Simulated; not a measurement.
Input for the program (plane-wave DFT, PAW):

```yaml
crystal:
  lattice:
    - [-2.388660303, 2.388660303, 8.3714704907]
    - [2.388660303, -2.388660303, 8.3714704907]
    - [2.388660303, 2.388660303, -8.3714704907]
  atoms:
    - { symbol: Ca, position: [0.6699664058, 0.6699664058, 0.0] }
    - { symbol: Ca, position: [0.3196131449, 0.3196131449, 0.0] }
    - { symbol: Ca, position: [0.4948474328, -0.0051525672, 0.5] }
    - { symbol: Ca, position: [-0.0051525672, 0.4948474328, 0.5] }
    - { symbol: Sb, position: [0.1304087899, 0.1304087899, 0.0] }
    - { symbol: Sb, position: [0.859216794, 0.859216794, 0.0] }
basis:
  ecutwfc: 420
kpoints:
  mp_grid: { grid: [10, 10, 10] }
hamiltonian:
  xc: pbesol
scf:
  occupations: { method: gaussian, width: 0.1 }
output:
  forces: true
  stress: true
  eigenvalues: true
relax:
  adjacent_minimum: "off"
  f_tol: 0.005
  max_steps: 50
  cell: { stress_tol: 0.05 }
```

Command:
```bash
dft run input.yaml --threads 1 --pin off --max-ram 2560MiB --backend cpu --events-out ev --progress --plain --runs-dir out
```

All numbers below come from DFT PBEsol, scalar-relativistic, plane waves, PAW.

Abridged output:

```
Pseudopotentials: kind: paw
Pseudopotential: Ca, paw, valence charge 10, recommended cutoff 420 eV (normal)
Pseudopotential: Sb, paw, valence charge 15, recommended cutoff 420 eV (normal)
Functional definition: PBEsol
Crystal: 6 atoms, lattice volume = 191.060 Å³
Basis set: ecut = 420 eV, 3699 PW (Γ), FFT grids on a1+a3, a2+a3, a3, exchange–correlation on 64×64×128 points (8 copies of the dense FFT grid, shifted against one another)
Bands: 42, of which v1, the nominal top of the filled ones, is band 35 counted from 1 (34 counted from 0)
Symmetry: 8 space group operations
Space group: I4mm (ITA 107), of the structure as read, at distance tolerance 5.8e-5 Å
k-points: 102 of 1000 (time reversal used)
Initial density: superposition of atomic densities (neutral atoms: chi_scale 0, normalization atom), corrected by the library's trained network
Initial wavefunctions: pseudopotential atomic-orbital guess
Functional: x = pbesol(κ = 0.804, μ = 0.12345679), c = pbesol(β = 0.046)
SCF iter   1: F=—  HF=-19996.570662 eV  |F-HF|=—  |Δ(HF+E_count)|=         —  Δρ=3.31e-3  dr2=6.39e-2  ethr=1.77e-3  ⟨swp⟩=11.9  Hψ=22081  notcnv=0
SCF iter   2: F=—  HF=-19996.566409 eV  |F-HF|=—  |Δ(HF+E_count)|=   4.25e-3  Δρ=1.83e-3  dr2=2.73e-2  ethr=9.13e-5  ⟨swp⟩=1.8  Hψ=5295  notcnv=0  defer=9
SCF iter   3: F=—  HF=-19996.561964 eV  |F-HF|=—  |Δ(HF+E_count)|=   4.45e-3  Δρ=5.25e-4  dr2=3.45e-3  ethr=3.90e-5  ⟨swp⟩=2.0  Hψ=4565  notcnv=0  defer=9
SCF iter   4: F=—  HF=-19996.561421 eV  |F-HF|=—  |Δ(HF+E_count)|=   5.43e-4  Δρ=1.64e-4  dr2=1.16e-4  ethr=4.93e-6  ⟨swp⟩=2.0  Hψ=4760  notcnv=0  defer=9
SCF iter   5: F=—  HF=-19996.561425 eV  |F-HF|=—  |Δ(HF+E_count)|=   4.13e-6  Δρ=6.65e-5  dr2=1.76e-5  ethr=1.66e-7  ⟨swp⟩=2.3  Hψ=6083  notcnv=0  defer=9
SCF iter   6: F=—  HF=-19996.561623 eV  |F-HF|=—  |Δ(HF+E_count)|=   1.98e-4  Δρ=2.15e-5  dr2=1.82e-6  ethr=2.52e-8  ⟨swp⟩=2.0  Hψ=7364  notcnv=0  defer=126
SCF iter   7: F=—  HF=-19996.561623 eV  |F-HF|=—  |Δ(HF+E_count)|=   1.86e-8  Δρ=6.43e-6  dr2=1.70e-7  ethr=2.61e-9  ⟨swp⟩=3.0  Hψ=6800  notcnv=0  defer=146
SCF iter   8: F=-19996.561623 eV  HF=-19996.561623 eV  |F-HF|=7.07e-9  |Δ(HF+E_count)|=   1.08e-8  Δρ=1.83e-6  dr2=1.48e-8  ethr=1.43e-10  ⟨swp⟩=12.7  Hψ=18383  notcnv=0
SCF 1 converged in 8 iterations: F = -19996.561623 eV  dr2 = 1.48e-8
relax step   1: F+E_penalty+E_count = -19996.56162313 eV  Δ(F+E_penalty+E_count) = +0.000e0 eV  max|allowed force component| = 5.910e-2 eV/Å  Δτ_max = 0.0000 Å  P = -1.486 GPa  Ω = 191.060 Å³  (8 SCF iters, dr2 threshold 1.00e-7 eV, accepted)
Crystal: 6 atoms, lattice volume = 183.043 Å³
Basis set: ecut = 420 eV, 3587 PW (Γ), FFT grids on a1+a3, a2+a3, a3, exchange–correlation on 64×64×128 points (8 copies of the dense FFT grid, shifted against one another)
Initial density: handed on by an earlier stage of this run
Initial wavefunctions: those handed on with the density
SCF iter   1: F=—  HF=-19996.603097 eV  |F-HF|=—  |Δ(HF+E_count)|=         —  Δρ=2.01e-3  dr2=1.88e-2  ethr=2.36e-5  ⟨swp⟩=1.9  Hψ=23822  notcnv=0
SCF iter   2: F=—  HF=-19996.599138 eV  |F-HF|=—  |Δ(HF+E_count)|=   3.96e-3  Δρ=1.20e-3  dr2=7.33e-3  ethr=2.36e-5  ⟨swp⟩=2.0  Hψ=4672  notcnv=0
SCF iter   3: F=—  HF=-19996.597284 eV  |F-HF|=—  |Δ(HF+E_count)|=   1.85e-3  Δρ=2.61e-4  dr2=5.14e-4  ethr=1.05e-5  ⟨swp⟩=2.0  Hψ=5208  notcnv=0
SCF iter   4: F=—  HF=-19996.597439 eV  |F-HF|=—  |Δ(HF+E_count)|=   1.55e-4  Δρ=1.09e-4  dr2=1.08e-4  ethr=7.35e-7  ⟨swp⟩=2.0  Hψ=4707  notcnv=0
SCF iter   5: F=—  HF=-19996.597425 eV  |F-HF|=—  |Δ(HF+E_count)|=   1.36e-5  Δρ=2.36e-5  dr2=2.84e-6  ethr=1.55e-7  ⟨swp⟩=2.0  Hψ=5114  notcnv=0
SCF iter   6: F=-19996.597425 eV  HF=-19996.597425 eV  |F-HF|=6.23e-8  |Δ(HF+E_count)|=   8.29e-8  Δρ=9.54e-6  dr2=3.02e-7  ethr=8.57e-10  ⟨swp⟩=9.2  Hψ=19219  notcnv=0
SCF 2 converged in 6 iterations: F = -19996.597425 eV  dr2 = 3.02e-7
relax step   2: F+E_penalty+E_count = -19996.59742500 eV  Δ(F+E_penalty+E_count) = -3.580e-2 eV  max|allowed force component| = 8.301e-2 eV/Å  Δτ_max = 0.0287 Å  P = +0.060 GPa  Ω = 183.043 Å³  energy of the carried Pulay correction = +5.361e-4 eV  (6 SCF iters, dr2 threshold 6.00e-7 eV, accepted)
Crystal: 6 atoms, lattice volume = 182.942 Å³
SCF iter   1: F=—  HF=-19996.603307 eV  |F-HF|=—  |Δ(HF+E_count)|=         —  Δρ=1.37e-3  dr2=1.50e-2  ethr=1.76e-5  ⟨swp⟩=2.6  Hψ=19980  notcnv=0
SCF iter   2: F=—  HF=-19996.601459 eV  |F-HF|=—  |Δ(HF+E_count)|=   1.85e-3  Δρ=7.65e-4  dr2=6.01e-3  ethr=1.76e-5  ⟨swp⟩=1.0  Hψ=4284  notcnv=0
SCF iter   3: F=—  HF=-19996.600456 eV  |F-HF|=—  |Δ(HF+E_count)|=   1.00e-3  Δρ=1.27e-4  dr2=1.96e-4  ethr=8.58e-6  ⟨swp⟩=2.0  Hψ=4958  notcnv=0
SCF iter   4: F=—  HF=-19996.600623 eV  |F-HF|=—  |Δ(HF+E_count)|=   1.67e-4  Δρ=6.71e-5  dr2=2.86e-5  ethr=2.80e-7  ⟨swp⟩=2.0  Hψ=5199  notcnv=0
SCF iter   5: F=—  HF=-19996.600617 eV  |F-HF|=—  |Δ(HF+E_count)|=   6.40e-6  Δρ=2.22e-5  dr2=1.48e-6  ethr=4.08e-8  ⟨swp⟩=3.0  Hψ=6951  notcnv=0
SCF iter   6: F=-19996.600616 eV  HF=-19996.600616 eV  |F-HF|=1.80e-8  |Δ(HF+E_count)|=   1.75e-7  Δρ=6.46e-6  dr2=9.55e-8  ethr=6.15e-10  ⟨swp⟩=8.8  Hψ=18141  notcnv=0
SCF 3 converged in 6 iterations: F = -19996.600616 eV  dr2 = 9.55e-8
relax step   3: F+E_penalty+E_count = -19996.60061638 eV  Δ(F+E_penalty+E_count) = -3.191e-3 eV  max|allowed force component| = 1.734e-2 eV/Å  Δτ_max = 0.0268 Å  P = +0.024 GPa  Ω = 182.942 Å³  energy of the carried Pulay correction = +5.430e-4 eV  (6 SCF iters, dr2 threshold 4.31e-7 eV, accepted)
Crystal: 6 atoms, lattice volume = 183.033 Å³
SCF iter   1: F=—  HF=-19996.600849 eV  |F-HF|=—  |Δ(HF+E_count)|=         —  Δρ=2.63e-4  dr2=6.45e-4  ethr=7.16e-7  ⟨swp⟩=3.0  Hψ=23494  notcnv=0
SCF iter   2: F=—  HF=-19996.600784 eV  |F-HF|=—  |Δ(HF+E_count)|=   6.51e-5  Δρ=1.48e-4  dr2=2.56e-4  ethr=7.16e-7  ⟨swp⟩=1.2  Hψ=4312  notcnv=0
SCF iter   3: F=—  HF=-19996.600748 eV  |F-HF|=—  |Δ(HF+E_count)|=   3.67e-5  Δρ=3.09e-5  dr2=1.43e-5  ethr=3.65e-7  ⟨swp⟩=2.0  Hψ=4881  notcnv=0
SCF iter   4: F=—  HF=-19996.600943 eV  |F-HF|=—  |Δ(HF+E_count)|=   1.95e-4  Δρ=1.42e-5  dr2=1.08e-6  ethr=2.04e-8  ⟨swp⟩=2.0  Hψ=4960  notcnv=0
SCF iter   5: F=-19996.600943 eV  HF=-19996.600943 eV  |F-HF|=1.94e-8  |Δ(HF+E_count)|=   2.01e-7  Δρ=4.79e-6  dr2=4.98e-8  ethr=8.32e-11  ⟨swp⟩=6.0  Hψ=19824  notcnv=0
SCF 4 converged in 5 iterations: F = -19996.600943 eV  dr2 = 4.98e-8
relax step   4: F+E_penalty+E_count = -19996.60094266 eV  Δ(F+E_penalty+E_count) = -3.263e-4 eV  max|allowed force component| = 4.271e-3 eV/Å  Δτ_max = 0.0052 Å  P = -0.008 GPa  Ω = 183.033 Å³  energy of the carried Pulay correction = +5.368e-4 eV  (5 SCF iters, dr2 threshold 5.82e-8 eV, accepted)
Basis set: ecut = 420 eV, 3587 PW (Γ), FFT grids on a1+a3, a2+a3, a3, exchange–correlation on 64×64×120 points (8 copies of the dense FFT grid, shifted against one another)
Initial wavefunctions: pseudopotential atomic-orbital guess (no wavefunctions were taken with the density)
SCF iter   1: F=—  HF=-19996.600386 eV  |F-HF|=—  |Δ(HF+E_count)|=         —  Δρ=2.70e-5  dr2=2.12e-7  ethr=1.21e-6  ⟨swp⟩=3.1  Hψ=32101  notcnv=0
SCF iter   2: F=—  HF=-19996.600379 eV  |F-HF|=—  |Δ(HF+E_count)|=   6.55e-6  Δρ=1.41e-5  dr2=7.09e-8  ethr=3.03e-10  ⟨swp⟩=3.1  Hψ=9625  notcnv=0
SCF iter   3: F=—  HF=-19996.600379 eV  |F-HF|=—  |Δ(HF+E_count)|=   7.16e-8  Δρ=1.40e-6  dr2=8.93e-9  ethr=1.01e-10  ⟨swp⟩=2.0  Hψ=6855  notcnv=0
SCF iter   4: F=—  HF=-19996.600379 eV  |F-HF|=—  |Δ(HF+E_count)|=  4.51e-10  Δρ=5.72e-7  dr2=2.87e-9  ethr=1.28e-11  ⟨swp⟩=2.1  Hψ=5358  notcnv=0
SCF iter   5: F=—  HF=-19996.600379 eV  |F-HF|=—  |Δ(HF+E_count)|=  3.27e-10  Δρ=2.28e-7  dr2=3.87e-10  ethr=4.10e-12  ⟨swp⟩=2.0  Hψ=4654  notcnv=0
SCF iter   6: F=-19996.600379 eV  HF=-19996.600379 eV  |F-HF|=7.28e-12  |Δ(HF+E_count)|=  5.82e-11  Δρ=7.98e-8  dr2=1.68e-11  ethr=1.00e-12  ⟨swp⟩=5.9  Hψ=17356  notcnv=0
SCF 5 converged in 6 iterations: F = -19996.600379 eV  dr2 = 1.68e-11
SCF converged after 6 iterations
Free energy (F): -19996.600379 eV
Harris-Foulkes:  -19996.600379 eV  (|F-HF|=7.28e-12)
Internal energy: -19996.591712 eV  (E = F + TS)
E sigma→0 (E₀):  -19996.596046 eV
Entropy (-TS):   -0.008667 eV (-1.445 meV/atom)
Fermi energy:    8.038245 eV
--- Per-component energies (eV) ---
  E_band       = -931.795595
  E_kinetic    = 1529.033755
  E_local      = -6452.063805  (includes V_loc(G=0)·N_el)
  E_nonlocal   = 989.144607
  E_hartree    = 2565.834531
  E_xc         = -818.764133
  E_vxc        = -875.345279  (∫ρ·V_xc dr)
  E_paw        = -12350.061781  (= ΣΔE_a)
  E_vpaw       = -1254.233815  (= ΣTr[D̂ρ^β])
  E_aug_tail   = -0.000027  (compensation charges beyond the density's cutoff)
  E_ewald      = -5460.853750
  E_core_change = 1.138891  (= ΣΔE_core)
  E_smearing   = -0.008667  (= −TS)
--- Forces (eV/Å), atoms counted from 1 ---
  atom   1  Ca     0.00000000     0.00000000    -0.00229747
  atom   2  Ca     0.00000000     0.00000000     0.00233087
  atom   3  Ca     0.00000000     0.00000000    -0.00002868
  atom   4  Ca     0.00000000     0.00000000    -0.00002868
  atom   5  Sb     0.00000000     0.00000000    -0.00421653
  atom   6  Sb     0.00000000     0.00000000     0.00424032
--- Stress (GPa, compression-positive) ---
       -0.018221       0.000000       0.000000
        0.000000      -0.018221       0.000000
        0.000000       0.000000       0.016138
  P = ⅓ Tr σ = -0.0068 GPa (-0.068 kbar)
--- Band table (eV; the first three rows and the last of 102) ---
  k-point 0: bands = ["-33.4129", "-33.4082", "-33.0280", "-32.9547", "-20.1381", "-20.1381", "-20.1379", "-20.1354", "-20.1351", "-20.1351", "-20.1349", "-20.1344", "-20.1344", "-20.1340", "-14.5141", "-14.5141", "-14.5016", "-14.4954", "-14.4954", "-14.4949", "-14.2865", "-14.2865", "-14.1499", "-14.0661", "-13.9640", "-13.9640", "-1.4627", "-0.8314", "4.1435", "6.5159", "6.5159", "6.6971", "6.7365", "7.0083", "7.0083", "8.6352", "9.0646", "9.0680", "9.2093", "9.6264", "9.6264", "9.9556"]
  k-point 1: bands = ["-33.4126", "-33.4083", "-33.0245", "-32.9581", "-20.1383", "-20.1381", "-20.1381", "-20.1355", "-20.1350", "-20.1350", "-20.1347", "-20.1344", "-20.1344", "-20.1338", "-14.5181", "-14.5160", "-14.5097", "-14.4952", "-14.4901", "-14.4889", "-14.2926", "-14.2549", "-14.1459", "-14.0699", "-14.0000", "-13.9605", "-1.3841", "-0.8012", "4.2623", "6.1568", "6.1992", "6.3282", "6.6518", "6.6692", "7.3877", "8.8224", "9.1248", "9.2857", "9.5118", "9.5256", "9.7698", "10.2404"]
  k-point 2: bands = ["-33.4118", "-33.4087", "-33.0152", "-32.9672", "-20.1386", "-20.1385", "-20.1380", "-20.1354", "-20.1349", "-20.1348", "-20.1348", "-20.1345", "-20.1338", "-20.1333", "-14.5211", "-14.5208", "-14.5198", "-14.4954", "-14.4883", "-14.4809", "-14.3094", "-14.1712", "-14.1351", "-14.0916", "-14.0797", "-13.9510", "-1.1790", "-0.7354", "4.5895", "5.4929", "5.7153", "5.9708", "6.0422", "6.5667", "7.6614", "9.0498", "9.2084", "9.2435", "9.4013", "10.2378", "10.2499", "10.6227"]
  k-point 101: bands = ["-33.4127", "-33.4084", "-33.0280", "-32.9547", "-20.1381", "-20.1380", "-20.1371", "-20.1365", "-20.1356", "-20.1356", "-20.1348", "-20.1341", "-20.1339", "-20.1339", "-14.5177", "-14.5177", "-14.5144", "-14.4916", "-14.4916", "-14.4795", "-14.2866", "-14.2866", "-14.1527", "-14.0661", "-13.9640", "-13.9640", "-1.2104", "-1.1347", "4.6923", "5.6363", "6.5852", "6.5852", "6.8870", "6.8870", "6.9582", "8.2937", "9.2433", "9.3173", "9.7412", "9.7594", "9.9855", "9.9855"]
--- Relaxed structure (4 steps of the walk, 4 accepted, 1 SCFs on fresh bases) ---
  F+E_penalty+E_count = -19996.60037919 eV   max|allowed force component| = 4.240e-3 eV/Å   (the final SCF, on the basis selected at the relaxed cell)
  cell:  # Å, volume = 183.0329 Å³
    - [-2.35125460, 2.35125460, 8.27694058]
    - [2.35125460, -2.35125460, 8.27694058]
    - [2.35125460, 2.35125460, -8.27694058]
  atoms:
    - { symbol: Ca, position: [0.67038716, 0.67038716, 0.0] }
    - { symbol: Ca, position: [0.31924581, 0.31924581, 0.0] }
    - { symbol: Ca, position: [0.49481695, -0.00518304, 0.49999999] }
    - { symbol: Ca, position: [-0.00518304, 0.49481695, 0.49999999] }
    - { symbol: Sb, position: [0.13027177, 0.13027177, 0.0] }
    - { symbol: Sb, position: [0.85936134, 0.85936134, 0.0] }
```

The relaxation met its thresholds.

Time: 2.9 min on 1 thread of Intel(R) Xeon(R) 6975P-C (Granite Rapids) (shared host), peak memory 0.82 GiB.